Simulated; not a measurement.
How much does the functional matter for the cell of SrClF?

The starting cell is an entry of the Crystallography Open Database (1974):

```yaml
crystal:
  lattice:
    - [4.12590, 0.00000, 0.00000]
    - [0.00000, 4.12590, 0.00000]
    - [0.00000, 0.00000, 6.95790]
  atoms:
    - { symbol: Sr, position: [0.50000, 0.00000, 0.20150] }
    - { symbol: Sr, position: [0.00000, 0.50000, 0.79850] }
    - { symbol: Cl, position: [0.50000, 0.00000, 0.64290] }
    - { symbol: Cl, position: [0.00000, 0.50000, 0.35710] }
    - { symbol: F, position: [0.00000, 0.00000, 0.00000] }
    - { symbol: F, position: [0.50000, 0.50000, 0.00000] }
```

Atoms and cell were relaxed at zero pressure with plane-wave PAW DFT (one set of PAW datasets, made under PBE, for all functionals; 420 eV; 6×6×4 Γ-centred mesh, fermi-dirac occupations of width 0.020 eV; no spin polarisation, no spin-orbit coupling, no dispersion correction), keeping the symmetry (P4/nmm, No. 129).

What cells and energies do LDA, PBEsol, PBE give?

The relaxed conventional cells:

| functional | a (Å) | c (Å) | volume (Å³/atom) | formation energy (eV/atom) |
| --- | --- | --- | --- | --- |
| LDA | 4.019 | 6.797 | 18.29 | -3.543 |
| PBEsol | 4.086 | 6.909 | 19.23 | -3.314 |
| PBE | 4.167 | 7.054 | 20.41 | -3.264 |
| the entry | 4.126 | 6.958 | 19.74 | – |

LDA gives the smallest volume and PBE the largest, 11.6 % more, the usual order, since LDA overbinds and PBE's gradient terms loosen the lattice. Against the entry's volume: LDA -7.3 %, PBEsol -2.6 %, PBE +3.4 %; PBEsol comes nearest. The formation energies span 0.28 eV an atom, lowest under LDA.

Caveats: each relaxation keeps the start's symmetry, so a distorted cell may lie lower; computed cells are at 0 K with fixed nuclei, while the entry holds thermal expansion, often some tenths of a per cent in volume and more in soft crystals; formation energies are at zero smearing against the elements' usual phases under the same functional, gases as free molecules, uncorrected.

Cost: 4 timed runs behind this (inputs of 6 atoms) took 16 to 22 s of wall time each, on 2 threads of Intel Xeon Platinum 8375C (Ice Lake). Launch command: `dft run input.yaml --threads 2 --pin off --max-ram 5632MiB --backend cpu --events-out ev --progress --plain --runs-dir out`. The hosts were shared, so the times are rough. The program was a development build.
